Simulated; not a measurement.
**InPt3 (Yixunite) under changes of volume**

One of the cells (15.856 Å³/atom); the others are scaled copies at fixed shape and fractional positions:

```xyz
4
Lattice="3.9880 0.0000 0.0000 0.0000 3.9880 0.0000 0.0000 0.0000 3.9880" Properties=species:S:1:pos:R:3 pbc="T T T"
Pt    1.9940    0.0000    1.9940
Pt    0.0000    1.9940    1.9940
Pt    1.9940    1.9940    0.0000
In    0.0000    0.0000    0.0000
```

| Quantity | Value |
| --- | --- |
| Program | unnamed code |
| Functional | LDA |
| Potentials or basis | built-in PAW |
| Cutoff | 420 eV (not typed: the program's choice for these potentials) |
| k mesh | 7 × 7 × 7 |
| Occupations | fermi-dirac, width 0.05 eV |
| Spin | no spin polarisation |

| volume (Å³/atom) | energy over the lowest point (meV/atom) | pressure (GPa) |
| --- | --- | --- |
| 14.905 | 24.41 | 12.2 |
| 15.222 | 6.48 | 6.1 |
| 15.539 | 0.00 | 0.7 |
| 15.856 | 3.61 | -4.1 |
| 16.174 | 16.09 | -8.3 |
| 16.491 | 36.36 | -12.0 |
| 16.808 | ? | ? |

Task: What does the run at 16.808 Å³/atom give?

Result: Energy over the lowest point 63.47 meV/atom; pressure -15.2 GPa.

Worked out: A Birch-Murnaghan fit of order 3 (a polynomial in V^(-2/3)) to the other rows has its minimum at 15.58 Å³/atom with B0 = V·E''(V) = 246 GPa and B' = 5.3. It gives 63.45 meV/atom at 16.808 Å³/atom, against the run's 63.47, and -dE/dV = -15.3 GPa, against -15.2.

Energies are extrapolated to zero smearing.

Caveats: the PAW data sets come from PBE, with cores solved anew for the run's functional, which leaves a small shift of forces and pressure.

Time and hardware: 7 timed runs behind this (LDA single point; inputs of 4 atoms) took 1.3 to 2.1 s of wall time each (median 1.6 s), on 2 threads of AMD EPYC 7R43 (Zen 3). Launch command: `dft run input.yaml --threads 2 --pin off --max-ram 5632MiB --backend cpu --events-out ev --progress --plain --runs-dir out`. The hosts were shared, so the times are rough. The program was a development build.
